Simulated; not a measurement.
## Magnetic order of CrCuSe$_{2}$ at several levels

```xyz
8
Lattice="1.8380 1.0612 6.4567 -1.8380 1.0612 6.4567 0.0000 -4.2447 12.9133" Properties=species:S:1:pos:R:3 pbc="T T T"
Cr    0.0000    0.0000    0.0000
Cu    0.0000    0.0000    2.7893
Se    0.0000    0.0000    5.0556
Se    0.0000    0.0000   14.3144
Cr    0.0000   -2.1223    6.4567
Cu    0.0000   -2.1223    9.2459
Se    0.0000   -2.1223   11.5122
Se    0.0000   -2.1223   20.7711
```

The same starts (parallel, antiparallel patterns that fit this cell, and no moments) were run with plane-wave PAW DFT (atoms fixed, collinear spin, no spin-orbit coupling; 7×7×4 Γ-centred mesh, fermi-dirac occupations of width 0.050 eV) at these levels: PBE, 420 eV; r2SCAN, 500 eV.

Problem. Which order does each level favour, and how strongly?

Solution. The runs give, at zero smearing:

```tsv
level	lowest state	mean moment on Cr (μB)	parallel less best compensated antiparallel (meV per Cr)	gain over no moments (meV per Cr)
PBE	parallel moments	2.81	-8	1142
r2SCAN	parallel moments	2.92	-27	2088
```

Site moments are taken in small spheres that don't touch (radius about 0.4 of the atom's shortest bond), so those of the magnetic atoms read low. Both levels favour parallel moments: the difference runs from -27 to -8 meV per Cr.

The cell is that of a Crystallography Open Database entry, unchanged but doubled along one cell vector so that moments can oppose.

Caveats: only orders that fit this cell were tried, so the true order may need a larger cell or canted moments; atoms and cell are held at the entry's values; differences under about 5 meV per magnetic atom weren't tested against a denser mesh or another U, and are taken as unresolved; the state without moments isn't the paramagnet, so the last column is no ordering energy, and a U inflates it; the nearest magnetic atoms form triangles, which frustrates antiparallel coupling, so the true order may be non-collinear or need another cell.
